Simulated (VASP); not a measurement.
A calculation with VASP 6.6.1 of ZrRu (ASE script, structure by space group and Wyckoff sites):

The input run.py:

```python
from ase.calculators.vasp import Vasp
from ase.dft.bandgap import bandgap
from ase.spacegroup import crystal

atoms = crystal(
    ['Ru', 'Zr'],
    basis=[[0.0, 0.0, 0.0], [0.5, 0.5, 0.5]],
    spacegroup=221,
    setting=1,
    cellpar=[3.253, 3.253, 3.253, 90.0, 90.0, 90.0],
    primitive_cell=True,
)
calc = Vasp(
    directory='calc',
    xc='pbe',
    pp='PBE',
    setups='gw',
    prec='Accurate',
    encut=550,
    ediff=1e-06,
    ismear=0,
    sigma=0.02,
    lreal=False,
    lasph=True,
    nelm=60,
    algo='Normal',
    isif=2,
    lwave=False,
    lcharg=True,
    lelf=True,
    lvhar=True,
    kpts=[8, 8, 8],
    gamma=True,
)
atoms.calc = calc

print('energy (eV):', atoms.get_potential_energy())
print('free energy (eV):', atoms.get_potential_energy(force_consistent=True))
print('forces (eV/A):')
print(atoms.get_forces())
print('stress (eV/A^3, Voigt):', atoms.get_stress())
print('Fermi level (eV):', calc.get_fermi_level())
gap, top, bottom = bandgap(calc)
print('band gap (eV):', gap, 'from (spin, k, band)', top, 'to', bottom)
```

Potentials or basis: VASP PAW PBE potentials, release 64 (Ru_sv_GW, Zr_sv_GW).

Launch:

```console
$ python run.py
```

Problem. Write the same calculation in another form: native input, structure from a POSCAR.

Solution. As run:

File INCAR:

```
  PREC = Accurate
  ENCUT = 550
  EDIFF = 1E-6
  ISMEAR = 0
  SIGMA = 0.02
  LREAL = False
  LASPH = True
  NELM = 80
  ALGO = Normal
  ISIF = 2
  LWAVE = False
  LCHARG = False
  GGA = PE
```

KPOINTS

```
regular mesh
0
Gamma
  8 8 8
```

POSCAR

```
ZrRu
1.0
    3.2530000000      0.0000000000      0.0000000000
    0.0000000000      3.2530000000      0.0000000000
    0.0000000000      0.0000000000      3.2530000000
Ru Zr
1 1
Direct
    0.0000000000      0.0000000000      0.0000000000
    0.5000000000      0.5000000000      0.5000000000
```

Potentials or basis: VASP PAW PBE potentials, release 64 (Ru_sv_GW, Zr_sv_GW).

Command:

```sh
$ cat potpaw_PBE.64/Ru_sv_GW/POTCAR potpaw_PBE.64/Zr_sv_GW/POTCAR > POTCAR
$ mpirun -np 1 vasp_std > vasp.out
```

Both were run:

|  | ASE script, structure by space group and Wyckoff sites | native input, structure from a POSCAR |
| --- | --- | --- |
| Pressure | 1.1 GPa | 1.1 GPa |
| Band gap on the k mesh | none (metal or under the smearing width) | none (metal or under the smearing width) |

Keys that steer only the numerical path or the files written may differ.

Timing: of two timed runs behind this (PBE single point; inputs of 2 atoms), the shorter needed 18 s of wall time and the longer 21 s, on one MPI rank of Intel Xeon 6975P-C (Granite Rapids). The hosts were shared with other jobs, which can slow a run.
